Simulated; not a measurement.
# PdRh (R-3m): notebook

Runs on PdRh. Level: PBEsol. Tasks: single point, equation of state.

Everything below comes from runs of the program. Logs are shortened: lines on timing, memory, paths and dates and some standing lists are left out, and cuts for length are marked.

## (1) The structure

Symmetry: R-3m, No. 166, trigonal system. The conventional cell has a = 2.758 Å, b = 2.758 Å, c = 13.486 Å, α = 90.00°, β = 90.00°, γ = 120.00°. Around Pd (site symmetry -3m) lie 6 Rh at 2.75 Å and 6 Pd at 2.76 Å. Around Rh (site symmetry -3m) lie 6 Pd at 2.75 Å and 6 Rh at 2.76 Å.

The cell comes from a database or a generator and needn't be the stable form of this composition.

## (2) Single point, PBEsol, 13.92 Å³/atom (volume scaled by 0.94)

input.yaml reads:

```yaml
crystal:
  lattice:
    - [1.3510598284, 0.7800347556, 4.4034805867]
    - [-1.3510598284, 0.7800347556, 4.4034805867]
    - [0.0, -1.5600695113, 4.4034805867]
  atoms:
    - { symbol: Pd, position: [0.0, 0.0, 0.0] }
    - { symbol: Rh, position: [0.5, 0.5, 0.5] }
hamiltonian:
  xc: pbesol
  pseudopotentials: { kind: paw }
kpoints:
  mp_grid: { grid: [11, 11, 11] }
scf:
  occupations: { method: fermi_dirac, width: 0.05 }
output:
  forces: true
  stress: true
  eigenvalues: true
  write_density: true
  write_potential: true
  elf: true
  volumetric_format: npy
```

Potentials or basis: built-in PAW.

On the command line:

```bash
$ dft run input.yaml --threads 2 --pin off --max-ram 5632MiB --backend cpu --events-out ev --progress --plain --runs-dir out
```

The log of the run:

```text
Warning: RAYON_NUM_THREADS=2 ignored (pool sized by the plan → 2); use --threads N
basis.fft_grid_basis auto: the FFT boxes are laid along the combinations [[1, -1, 0], [0, 1, 0], [0, -1, 1]] of the cell's own vectors, 2.702, 4.672 and 2.702 Å long. The dense box has 20×32×20 points. Along the cell's own vectors, as sized, it would have 32×32×32, 2.56 times as many. Of the 12 symmetry operations that the crystal satisfies within crystal.symmetry.tolerance (time reversal apart; of a slab, those that keep its plane) the dense box along the cell's own vectors carries 12, and the one as laid loses 8 of those. basis.fft_grid_basis: typed keeps the cell's own vectors: state it where this run's energies or levels are differenced outside the engine with another run's, or held beside a run that keeps those vectors. Those combinations have planes normal to reciprocal vector 3, as the cell's own vectors have. Each planar average written beside output.write_density, output.write_potential has a row for each plane of the box: 20. The volumetric files lie along those combinations, not along the cell's own vectors: a cube or XSF file states them, and fields.json those of NumPy files.
Engine: dft, x86_64-unknown-linux-gnu
Pseudopotentials: kind: paw
Pseudopotential: Pd, paw, valence charge 18, recommended cutoff 420 eV (normal), Pd.paw
Pseudopotential: Rh, paw, valence charge 17, recommended cutoff 420 eV (normal), Rh.paw
Functional definition: PBEsol
  exchange = pbesol_x
  correlation = pbesol_c
Crystal: 2 atoms, lattice volume = 27.844 Å³
Basis set: ecut = 420 eV, 549 PW (Γ), FFT grids on a1−a2, a2, −a2+a3, exchange–correlation on 40×64×40 points (8 copies of the dense FFT grid, shifted against one another)
Bands: 22, of which v1, the nominal top of the filled ones, is band 18 counted from 1 (17 counted from 0)
Symmetry: 12 space group operations
Space group: R-3m (ITA 166), of the structure as read, at distance tolerance 3.0e-5 Å
k-points: 146 of 1331
Non-local potential: Pd, projectors of the file, l = 0: 2, l = 1: 2, l = 2: 2, l = 3: 1
Non-local potential: Rh, projectors of the file, l = 0: 3, l = 1: 2, l = 2: 2, l = 3: 1
PAW form: soft (Blöchl's): semilocal exchange-correlation on the pseudo side does not see the compensation charge
PAW frozen core: Pd, regenerated for the run's functional, and the local potential with it (the file was generated under x = pbe(κ = 0.804, μ = 0.2195149727645171), c = pbe(β = 0.06672455060314922))
PAW frozen core: Rh, regenerated for the run's functional, and the local potential with it (the file was generated under x = pbe(κ = 0.804, μ = 0.2195149727645171), c = pbe(β = 0.06672455060314922))
PAW one-centre angular grid: Pd, 590 points (default); XC on 64 Gauss nodes
PAW one-centre angular grid: Rh, 590 points (default); XC on 64 Gauss nodes
Initial density: superposition of atomic densities (neutral atoms: chi_scale 0, normalization atom), corrected by the library's trained network
Initial wavefunctions: pseudopotential atomic-orbital guess
Functional: x = pbesol(κ = 0.804, μ = 0.12345679012345678), c = pbesol(β = 0.046)
SCF iter   1: F=—  HF=-13245.241848 eV  |F-HF|=—  |Δ(HF+E_count)|=         —  Δρ=1.14e-2  dr2=3.53e-2  ethr=1.77e-3  ⟨swp⟩=5.8  Hψ=15171  notcnv=0
preconditioner: auto → none  [metal: Δε(μ)=0.007 eV  Ē_g=9.491 eV  σ=0.050 eV  W_gap=0.03  n_scr=8 (ndim 8)  ℏωp=30.7 eV  f_vac=0.000  D(μ)=4.07/eV (n_scr^D=60)  sad-step TF]
SCF iter   2: F=—  HF=-13245.236785 eV  |F-HF|=—  |Δ(HF+E_count)|=   5.06e-3  Δρ=5.65e-3  dr2=9.48e-3  ethr=1.01e-4  ⟨swp⟩=1.3  Hψ=4424  notcnv=0
SCF iter   3: F=—  HF=-13245.234912 eV  |F-HF|=—  |Δ(HF+E_count)|=   1.87e-3  Δρ=8.81e-4  dr2=3.25e-4  ethr=2.71e-5  ⟨swp⟩=2.2  Hψ=4310  notcnv=0
SCF iter   4: F=—  HF=-13245.234879 eV  |F-HF|=—  |Δ(HF+E_count)|=   3.28e-5  Δρ=2.14e-4  dr2=7.57e-6  ethr=9.28e-7  ⟨swp⟩=1.1  Hψ=3262  notcnv=0
SCF iter   5: F=—  HF=-13245.234887 eV  |F-HF|=—  |Δ(HF+E_count)|=   7.69e-6  Δρ=5.36e-5  dr2=3.82e-7  ethr=2.16e-8  ⟨swp⟩=2.0  Hψ=5647  notcnv=0
SCF iter   6: F=-13245.234887 eV  HF=-13245.234887 eV  |F-HF|=1.10e-8  |Δ(HF+E_count)|=   9.69e-8  Δρ=1.41e-5  dr2=2.44e-8  ethr=2.86e-10  ⟨swp⟩=8.2  Hψ=20195  notcnv=0
SCF 1 converged in 6 iterations: F = -13245.234887 eV  dr2 = 2.44e-8
SCF converged after 6 iterations
Free energy (F): -13245.234887 eV
Harris-Foulkes:  -13245.234887 eV  (|F-HF|=1.10e-8)
Internal energy: -13245.204032 eV  (E = F + TS)
E sigma→0 (E₀):  -13245.219459 eV
Entropy (-TS):   -0.030855 eV (-15.427 meV/atom)
Fermi energy:    21.648008 eV
--- Per-component energies (eV) ---
  E_band       = -207.009280
  E_kinetic    = 1087.542137
  E_local      = -3251.622484  (includes V_loc(G=0)·N_el)
  E_nonlocal   = 575.812536
  E_hartree    = 1236.137132
  E_xc         = -388.774051
  E_vxc        = -489.781714  (∫ρ·V_xc dr)
  E_paw        = -7208.639472  (= ΣΔE_a)
  E_vpaw       = -601.228748  (= ΣTr[D̂ρ^β])
  E_aug_tail   = 0.001065  (compensation charges beyond the density's cutoff)
  E_ewald      = -5296.239619
  E_core_change = 0.578724  (= ΣΔE_core)
  E_smearing   = -0.030855  (= −TS)
  E_closure    = -0.000000  (closes the sum)
  Σ components = -13245.234887   (vs F -13245.234887, Δ=0.00e0)
--- Forces (eV/Å), atoms counted from 1 ---
  atom   1  Pd    -0.00000000    -0.00000000     0.00000000
  atom   2  Rh     0.00000000     0.00000000     0.00000000
  max |Σ_I F_I| component: 2.27e-28 eV/Å
--- Stress (GPa, compression-positive) ---
        1.455953       0.000000       0.000000
        0.000000       1.455953      -0.000000
        0.000000      -0.000000       2.451400
  P = ⅓ Tr σ = 1.7878 GPa (17.878 kbar)
--- Band table (eV; the first three rows and the last of 146) ---
  k-point 0: bands = ["-62.9191", "-56.8910", "-28.7666", "-28.4192", "-28.4192", "-24.7169", "-24.5396", "-24.5396", "13.7265", "15.6180", "18.2800", "18.2800", "18.4974", "18.5502", "18.5502", "20.3690", "20.3690", "21.9501", "21.9501", "22.3058", "29.6994", "37.2824"]
  k-point 1: bands = ["-62.9154", "-56.8854", "-28.7610", "-28.4501", "-28.4267", "-24.7131", "-24.5832", "-24.5500", "14.0202", "15.8427", "18.1272", "18.3643", "18.4484", "18.6210", "18.6938", "20.1599", "20.4224", "20.6392", "21.8591", "23.9237", "29.7136", "37.6124"]
  k-point 2: bands = ["-62.9054", "-56.8704", "-28.7460", "-28.5328", "-28.4467", "-24.7029", "-24.6994", "-24.5780", "14.8235", "16.4062", "17.7719", "17.9382", "18.8469", "18.8840", "19.1097", "19.3492", "19.9969", "20.6431", "21.6194", "25.7435", "29.9346", "37.2052"]
  k-point 145: bands = ["-62.9152", "-56.8859", "-28.7438", "-28.4504", "-28.4264", "-24.7377", "-24.5831", "-24.5506", "15.6789", "15.8486", "17.8784", "18.0885", "18.6662", "18.7479", "19.0259", "19.2875", "19.9244", "20.2839", "21.1382", "21.4455", "36.3244", "37.0470"]
```

It took 11 s on 2 threads of Intel Xeon at 2.50GHz (Skylake/Cascade Lake), shared host; peak memory 0.39 GiB.

Results:

```yaml
Free_energy: -13245.2349 eV
Pressure: 1.8 GPa
Band_gap_on_the_k_mesh: none (metal or under the smearing width)
```

Caveat: the PAW data sets come from PBE, with cores solved anew for the run's functional, which leaves a small shift of forces and pressure.

## (3) Single point, PBEsol, 14.22 Å³/atom (volume scaled by 0.96)

input.yaml, as its differences from that of step 2:

```diff
@@ -2,5 +2,5 @@
   lattice:
-    - [1.3510598284, 0.7800347556, 4.4034805867]
-    - [-1.3510598284, 0.7800347556, 4.4034805867]
-    - [0.0, -1.5600695113, 4.4034805867]
+    - [1.3605746477, 0.7855281391, 4.4344920351]
+    - [-1.3605746477, 0.7855281391, 4.4344920351]
+    - [0.0, -1.5710562783, 4.4344920351]
   atoms:
```

Potentials or basis: built-in PAW.

On the command line:

```bash
$ dft run input.yaml --threads 2 --pin off --max-ram 5632MiB --backend cpu --events-out ev --progress --plain --runs-dir out
```

Run time: 11 s. Hardware: 2 threads of Intel Xeon at 2.50GHz (Skylake/Cascade Lake), shared host; peak memory 0.39 GiB.

Results (log left out):

```yaml
Free_energy: -13245.2318 eV
Pressure: -3.3 GPa
Band_gap_on_the_k_mesh: none (metal or under the smearing width)
```

Caveat: the PAW data sets come from PBE, with cores solved anew for the run's functional, which leaves a small shift of forces and pressure.

## (4) Single point, PBEsol, 14.51 Å³/atom (volume scaled by 0.98)

input.yaml, as its differences from that of step 3:

```diff
@@ -2,5 +2,5 @@
   lattice:
-    - [1.3605746477, 0.7855281391, 4.4344920351]
-    - [-1.3605746477, 0.7855281391, 4.4344920351]
-    - [0.0, -1.5710562783, 4.4344920351]
+    - [1.3699582177, 0.7909457458, 4.4650757053]
+    - [-1.3699582177, 0.7909457458, 4.4650757053]
+    - [0.0, -1.5818914915, 4.4650757053]
   atoms:
```

On the command line:

```bash
$ dft run input.yaml --threads 2 --pin off --max-ram 5632MiB --backend cpu --events-out ev --progress --plain --runs-dir out
```

Run time: 10 s. Hardware: 2 threads of Intel Xeon at 2.50GHz (Skylake/Cascade Lake), shared host; peak memory 0.39 GiB.

Results (log left out):

```
Free energy            : -13245.2111 eV
Pressure               : -7.8 GPa
Band gap on the k mesh : none (metal or under the smearing width)
```

Caveat: the PAW data sets come from PBE, with cores solved anew for the run's functional, which leaves a small shift of forces and pressure.

## (5) Single point, PBEsol, 14.81 Å³/atom

input.yaml reads:

```yaml
crystal:
  lattice:
    - [1.3792149729, 0.7962901359, 4.4952460509]
    - [-1.3792149729, 0.7962901359, 4.4952460509]
    - [0.0, -1.5925802718, 4.4952460509]
  atoms:
    - { symbol: Pd, position: [0.0, 0.0, 0.0] }
    - { symbol: Rh, position: [0.5, 0.5, 0.5] }
hamiltonian:
  xc: pbesol
  pseudopotentials: { kind: paw }
kpoints:
  mp_grid: { grid: [11, 11, 11] }
scf:
  occupations: { method: fermi_dirac, width: 0.05 }
output:
  forces: true
  stress: true
  eigenvalues: true
```

On the command line:

```bash
$ dft run input.yaml --threads 2 --pin off --max-ram 5632MiB --backend cpu --events-out ev --progress --plain --runs-dir out
```

Run time: 7.7 s. Hardware: 2 threads of Intel Xeon at 2.50GHz (Skylake/Cascade Lake), shared host; peak memory 0.39 GiB.

The run converged. Its results:

```yaml
Free_energy: -13245.1749 eV
Pressure: -11.7 GPa
Band_gap_on_the_k_mesh: none (metal or under the smearing width)
```

Caveat: the PAW data sets come from PBE, with cores solved anew for the run's functional, which leaves a small shift of forces and pressure.

## (6) Single point, PBEsol, 15.11 Å³/atom (volume scaled by 1.02)

input.yaml, as its differences from that of step 5:

```diff
@@ -2,5 +2,5 @@
   lattice:
-    - [1.3792149729, 0.7962901359, 4.4952460509]
-    - [-1.3792149729, 0.7962901359, 4.4952460509]
-    - [0.0, -1.5925802718, 4.4952460509]
+    - [1.3883491131, 0.8015637342, 4.5250167599]
+    - [-1.3883491131, 0.8015637342, 4.5250167599]
+    - [0.0, -1.6031274684, 4.5250167599]
   atoms:
@@ -19 +19,5 @@
   eigenvalues: true
+  write_density: true
+  write_potential: true
+  elf: true
+  volumetric_format: npy
```

Potentials or basis: built-in PAW.

On the command line:

```bash
$ dft run input.yaml --threads 2 --pin off --max-ram 5632MiB --backend cpu --events-out ev --progress --plain --runs-dir out
```

It took 11 s on 2 threads of Intel Xeon at 2.50GHz (Skylake/Cascade Lake), shared host; peak memory 0.4 GiB.

The run converged. Its results:

```yaml
Free_energy: -13245.1251 eV
Pressure: -15.1 GPa
Band_gap_on_the_k_mesh: none (metal or under the smearing width)
```

Caveat: the PAW data sets come from PBE, with cores solved anew for the run's functional, which leaves a small shift of forces and pressure.

## (7) Single point, PBEsol, 15.40 Å³/atom (volume scaled by 1.04)

input.yaml reads:

```yaml
crystal:
  lattice:
    - [1.3973646197, 0.8067688394, 4.554400809]
    - [-1.3973646197, 0.8067688394, 4.554400809]
    - [0.0, -1.6135376787, 4.554400809]
  atoms:
    - { symbol: Pd, position: [0.0, 0.0, 0.0] }
    - { symbol: Rh, position: [0.5, 0.5, 0.5] }
hamiltonian:
  xc: pbesol
  pseudopotentials: { kind: paw }
kpoints:
  mp_grid: { grid: [11, 11, 11] }
scf:
  occupations: { method: fermi_dirac, width: 0.05 }
output:
  forces: true
  stress: true
  eigenvalues: true
```

On the command line:

```bash
$ dft run input.yaml --threads 2 --pin off --max-ram 5632MiB --backend cpu --events-out ev --progress --plain --runs-dir out
```

Run time: 7 s. Hardware: 2 threads of Intel Xeon at 2.50GHz (Skylake/Cascade Lake), shared host; peak memory 0.39 GiB.

The run converged. Its results:

```
Free energy            : -13245.0636 eV
Pressure               : -18.1 GPa
Band gap on the k mesh : none (metal or under the smearing width)
```

Caveat: the PAW data sets come from PBE, with cores solved anew for the run's functional, which leaves a small shift of forces and pressure.

## (8) Single point, PBEsol, 15.70 Å³/atom (volume scaled by 1.06)

input.yaml, as its differences from that of step 7:

```diff
@@ -2,5 +2,5 @@
   lattice:
-    - [1.3973646197, 0.8067688394, 4.554400809]
-    - [-1.3973646197, 0.8067688394, 4.554400809]
-    - [0.0, -1.6135376787, 4.554400809]
+    - [1.4062652712, 0.8119076329, 4.5834105134]
+    - [-1.4062652712, 0.8119076329, 4.5834105134]
+    - [0.0, -1.6238152659, 4.5834105134]
   atoms:
```

On the command line:

```bash
$ dft run input.yaml --threads 2 --pin off --max-ram 5632MiB --backend cpu --events-out ev --progress --plain --runs-dir out
```

It took 7.5 s on 2 threads of Intel Xeon at 2.50GHz (Skylake/Cascade Lake), shared host; peak memory 0.39 GiB.

Results (log left out):

```yaml
Free_energy: -13244.9918 eV
Pressure: -20.7 GPa
Band_gap_on_the_k_mesh: none (metal or under the smearing width)
```

Caveat: the PAW data sets come from PBE, with cores solved anew for the run's functional, which leaves a small shift of forces and pressure.

## (9) Equation of state, PBEsol

Potentials or basis: built-in PAW.

No new run: the results of the series are fitted here.

What came out:

```yaml
Equilibrium_volume: 14.02 Å³/atom
Bulk_modulus_at_fixed_shape_and_positions: 247 GPa
Pressure_derivative_of_the_bulk_modulus: 5.4
```

Energy against volume, from the lowest point:
| volume (Å³/atom) | energy (meV/atom) |
| --- | --- |
| 13.922 | 0.00 |
| 14.218 | 1.53 |
| 14.515 | 11.89 |
| 14.811 | 30.01 |
| 15.107 | 54.88 |
| 15.403 | 85.64 |
| 15.699 | 121.53 |

Caveat: the cell was scaled at fixed shape and fractional positions, which overstates the stiffness of a crystal with free parameters, most of all of layers and chains.
